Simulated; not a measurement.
# ThIr3B2 (ThB2Ir3-type): equation of state

One table from this session's results is given with a row withheld; the runs are named, their logs left out.

Method: DFT PBE, scalar-relativistic, plane waves, PAW.

2 further runs of the same task are left out: 2 that didn't finish.

## Starting point

It takes space group P6/mmm (No. 191, hexagonal). Conventional cell: a = 5.494 Å, b = 5.494 Å, c = 3.231 Å, α = 90.00°, β = 90.00°, γ = 120.00°. Th (site symmetry 6/mmm) has 6 B at 3.17 Å and 12 Ir at 3.19 Å and 2 Th at 3.23 Å as nearest neighbours. Around B (site symmetry -6m2) lie 6 Ir at 2.26 Å and 3 Th at 3.17 Å. Around Ir (site symmetry mmm) lie 4 B at 2.26 Å.

As a file:

```
CELL_PARAMETERS angstrom
5.49442 0.00000 0.00000
-2.74721 4.75831 0.00000
0.00000 0.00000 3.23063
ATOMIC_POSITIONS crystal
Th 0.00000 0.00000 0.00000
B 0.33333 0.66667 0.00000
B 0.66667 0.33333 0.00000
Ir 0.50000 0.00000 0.50000
Ir 0.50000 0.50000 0.50000
Ir 0.00000 0.50000 0.50000
```

An earlier run at PBE left this cell at 14.077 Å³/atom and 0.00 GPa (6×6×10 mesh).

Volume factors to run: 0.980, 1.020, 0.960, 1.040, 1.070, 1.100, 0.945.

The first run:

The input, input.yaml:

```yaml
crystal:
  lattice:
    - [5.4575462212, 1.0e-10, 0.0]
    - [-2.7287731107, 4.7263736698, 0.0]
    - [0.0, 0.0, 3.2089450095]
  atoms:
    - { symbol: Th, position: [0.0, 0.0, 0.0] }
    - { symbol: B, position: [0.3333333333, 0.6666666667, 0.0] }
    - { symbol: B, position: [0.6666666667, 0.3333333333, 0.0] }
    - { symbol: Ir, position: [0.5, 0.0, 0.5] }
    - { symbol: Ir, position: [0.5, 0.5, 0.5] }
    - { symbol: Ir, position: [0.0, 0.5, 0.5] }
basis:
  ecutwfc: 420
  ecutrho_ratio: 4
kpoints:
  mp_grid: { grid: [6, 6, 10] }
hamiltonian:
  xc: pbe
scf:
  occupations: { method: gaussian, width: 0.05 }
output:
  forces: true
  stress: true
  eigenvalues: true
relax:
  f_tol: 0.01
  max_steps: 40
  cell: { stress_tol: 0.1, fix: [volume] }
```

The run is started by

```console
$ dft run input.yaml --threads 4 --pin off --max-ram 8192MiB --backend cpu --events-out ev --progress --plain --runs-dir out
```

Steps of the session up to this table: At 0.980 of the relaxed volume; At 1.020 of the relaxed volume; Volume × 0.960; At 1.040 of the relaxed volume; At 1.070 of the relaxed volume; Volume × 1.100; Volume × 0.945.

One of the session's tables, all rows but one given; the rest of the session is left out.

It belongs to the step «Energy and pressure against volume». 

| volume (Å³/atom) | energy (meV/atom) | pressure (GPa) |
| --- | --- | --- |
| 13.303 | 37.41 | 16.25 |
| 13.514 | 19.25 | 11.33 |
| 13.795 | 4.64 | 5.36 |
| 14.077 | 0.00 | 0.00 |
| 14.359 | ? | ? |
| 14.640 | 16.56 | -9.11 |
| 15.062 | 48.15 | -14.74 |
| 15.485 | 93.42 | -19.50 |

Estimate the missing values for volume (Å³/atom) = 14.359.

Worked estimate for «energy (meV/atom)». A straight line through the neighbours (14.077, 0.00) and (14.640, 16.56) gives 0.00 + (16.56 − 0.00) × (14.359 − 14.077) / (14.640 − 14.077) = 8.29; a parabola fitted to 4 rows on both sides gives 4.46.

As computed: energy (meV/atom): 4.28; pressure (GPa): -4.81. In «energy (meV/atom)» the line misses by +4.01 and the parabola by +0.18.

Wall times with 6 atoms in the input, where recorded: PBE fixed-volume relaxation (7 runs), 6.5 to 9.7 s each; PBE single point, 20 s. They ran on 4 threads of Arm Neoverse V2. Each time covers all that its run computed. The hosts were shared, so the times are rough. The program was a development build.
